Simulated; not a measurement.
Theory: DFT PBE, scalar-relativistic, plane waves, PAW, and for the lanthanide a 4f-in-core norm-conserving potential. All cells share a 690 eV cutoff and Γ-centred k meshes spaced about 0.3 Å⁻¹ or finer (0.25 for metals, 2π included). No spin polarisation. Cell and atoms relax within the symmetry of the start, first on a coarse mesh.

One candidate of a structure search for SmZn was built on the sites of a database cell of ZrAg (P4/nmm), with a guessed size:

```cif
data_structure
_symmetry_space_group_name_H-M 'P4/nmm:1'
_symmetry_Int_Tables_number 129
_cell_length_a 3.6295
_cell_length_b 3.6295
_cell_length_c 6.8800
_cell_angle_alpha 90.000
_cell_angle_beta 90.000
_cell_angle_gamma 90.000
_cell_volume 90.63
loop_
_atom_site_label
_atom_site_type_symbol
_atom_site_symmetry_multiplicity
_atom_site_Wyckoff_symbol
_atom_site_fract_x
_atom_site_fract_y
_atom_site_fract_z
_atom_site_occupancy
Sm1 Sm 2 c 0.50000 0.00000 0.14388 1
Zn1 Zn 2 c 0.50000 0.00000 0.61359 1
```

Q: Where does the relaxation end?

A: It goes from P4/nmm at 22.7 Å³/atom to P4/nmm at 25.0 Å³/atom. Conventional cell: a = 3.860 Å, c = 6.718 Å. Sm is surrounded by 5 Zn at 3.03–3.07 Å, 4 Sm at 3.55 Å, 1 Zn at 3.69 Å and 4 Sm at 3.86 Å; Zn has 5 Sm at 3.03–3.07 Å, 4 Zn at 3.17 Å, 1 Sm at 3.69 Å and 4 Zn at 3.86 Å.

```yaml
crystal:
  lattice:
    - [3.86012, 0.00000, 0.00000]
    - [0.00000, 3.86012, 0.00000]
    - [0.00000, 0.00000, 6.71844]
  atoms:
    - { symbol: Sm, position: [0.50000, 0.00000, 0.16917] }
    - { symbol: Sm, position: [0.00000, 0.50000, 0.83083] }
    - { symbol: Zn, position: [0.50000, 0.00000, 0.62047] }
    - { symbol: Zn, position: [0.00000, 0.50000, 0.37953] }
```

Q: How far does this end lie above the lowest SmZn cell of the search, and what is that cell?

A: It lies 212 meV/atom above the lowest cell, into which a cell as deposited in COD also relaxes. That cell is of the caesium chloride type. Space group Pm-3m (No. 221), cubic, a = 3.625 Å. Sm is surrounded by 8 Zn at 3.14 Å and 6 Sm at 3.62 Å; Zn has 8 Sm at 3.14 Å and 6 Zn at 3.62 Å. Counting all near atoms (those within 1.25 times the shortest distance at each site; a plus sign parts nearer from farther groups), the guess's end has Sm 5+5, Zn 9+1 and the lowest cell has Sm 8+6, Zn 8+6. The lowest cell has 23.8 Å³/atom and no gap on its mesh; the guess's end has none either.

The guess's end is held by its symmetry and can be a saddle point. Forms with larger cells weren't tried and may lie lower. Some structure types and database cells were kept out of the candidates from the start, so a known form may be missing.

The lanthanide is trivalent by construction, without f bands, f moments or other valences.

Run times: 5 of the runs behind this (PBE cell relaxation; inputs of 2 to 4 atoms) needed 63 s to 11 min of wall time each (median 98 s), on one thread of Intel Xeon at 2.5 GHz (Skylake/Cascade Lake). Launch command: `dft run input.yaml --threads 1 --pin off --max-ram 2816MiB --backend cpu --events-out ev --progress --plain --runs-dir out`. The hosts were shared, so the times are rough. The program was a development build.
